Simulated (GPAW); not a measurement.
# MgO2 in GPAW: convergence with response cutoff (eV)

Input of the first run (response cutoff (eV) 10); the others differ in this setting and in those tied to it:

run.py

```python
import numpy as np
from ase.dft.bandgap import bandgap
from ase.io import read, write
from gpaw import GPAW, PW
from gpaw.response.df import DielectricFunction

atoms = read('MgO2.cif')

calc = GPAW(mode=PW(650),
            xc='PBE',
            kpts={'size': (3, 3, 3), 'gamma': True},
            occupations={'name': 'fermi-dirac', 'width': 0.001},
            nbands=71,
            convergence={'density': 1e-06},
            maxiter=150,
            txt='gpaw.txt')
atoms.calc = calc
energy = atoms.get_potential_energy()
calc.write('gs.gpw')
write('result.traj', atoms)
print(f'Energy: {energy:.6f} eV')
print('Fermi level:', round(calc.get_fermi_level(), 4), 'eV')
print(f'Gap: {bandgap(calc)[0]:.4f} eV, direct: {bandgap(calc, direct=True)[0]:.4f} eV')

for size in [(2, 2, 2)]:
    name = 'x'.join(str(n) for n in size)
    dense = calc.fixed_density(kpts={'size': size, 'gamma': True},
                               nbands=194, convergence={'bands': 188},
                               update_fermi_level=True, txt=f'dense-{name}.txt')
    dense.write(f'{name}.gpw', mode='all')
    df = DielectricFunction(f'{name}.gpw', frequencies=np.array([0.0]), hilbert=False, eta=0.001,
                            ecut=10, nbands=188, intraband=False, txt=f'df-{name}.txt')
    for xc in ['RPA']:
        for direction in ['x', 'y', 'z', [0, 1, 1], [1, 0, 1], [1, 1, 0]]:
            e0, e = df.get_macroscopic_dielectric_constant(xc=xc, direction=direction)
            print(f'{name} {xc} {direction}: {e0:.4f} without, {e:.4f} with local fields')
```

Contents of MgO2.cif:

```cif
data_MgO2
_cell_length_a 4.82861247
_cell_length_b 4.82861247
_cell_length_c 4.82861247
_cell_angle_alpha 90.00000000
_cell_angle_beta 90.00000000
_cell_angle_gamma 90.00000000
_space_group_name_H-M_alt 'Pa-3'
_space_group_name_Hall '-P 2ac 2ab 3'
_space_group_IT_number 205
loop_
_space_group_symop_operation_xyz
'x,y,z'
'-x,-y,-z'
'-x+1/2,-y,z+1/2'
'x+1/2,y,-z+1/2'
'x+1/2,-y+1/2,-z'
'-x+1/2,y+1/2,z'
'-x,y+1/2,-z+1/2'
'x,-y+1/2,z+1/2'
'z,x,y'
'-z,-x,-y'
'z+1/2,-x+1/2,-y'
'-z+1/2,x+1/2,y'
'-z,x+1/2,-y+1/2'
'z,-x+1/2,y+1/2'
'-z+1/2,-x,y+1/2'
'z+1/2,x,-y+1/2'
'y,z,x'
'-y,-z,-x'
'-y,z+1/2,-x+1/2'
'y,-z+1/2,x+1/2'
'-y+1/2,-z,x+1/2'
'y+1/2,z,-x+1/2'
'y+1/2,-z+1/2,-x'
'-y+1/2,z+1/2,x'
loop_
_atom_site_label
_atom_site_type_symbol
_atom_site_symmetry_multiplicity
_atom_site_Wyckoff_symbol
_atom_site_fract_x
_atom_site_fract_y
_atom_site_fract_z
_atom_site_occupancy
Mg1 Mg 4 a 0.0000000000 0.0000000000 0.0000000000 1
O1 O 8 c 0.5894244400 0.9105755600 0.0894244400 1
```

Potentials or basis: GPAW PAW data sets (gpaw-data 1.2.1), pw.

Run with:

```bash
$ OMP_NUM_THREADS=1 python run.py
```

The cell is a database's computed one.

Hardware: 1 thread of Arm Neoverse V2, with other jobs on the host.

| response cutoff (eV) | dielectric constant | SCF cycles | CPU time (s) | peak memory (GiB) |
| --- | --- | --- | --- | --- |
| 10 | 3.169 | 11 | 280 | 0.58 |
| 20 | 3.007 | 11 | 290 | 0.59 |
| 30 | 2.978 | 11 | 300 | 0.58 |
| 50 | 2.931 | 11 | 290 | 0.59 |
| 80 | 2.914 | 11 | 260 | 0.61 |
| 120 | 2.886 | 11 | 260 | 0.66 |
| 160 | 2.875 | 11 | 260 | 0.7 |

Against the tightest run, the dielectric constant stays within 0.05 from 80 on. The tightest run that finished is the yardstick and may itself not be fully converged.

Caveat, for the tightest run too: the k mesh is coarse (spacing up to 0.65 Å⁻¹), so the values aren't converged; the long-wavelength limit can be off by a per cent or two.
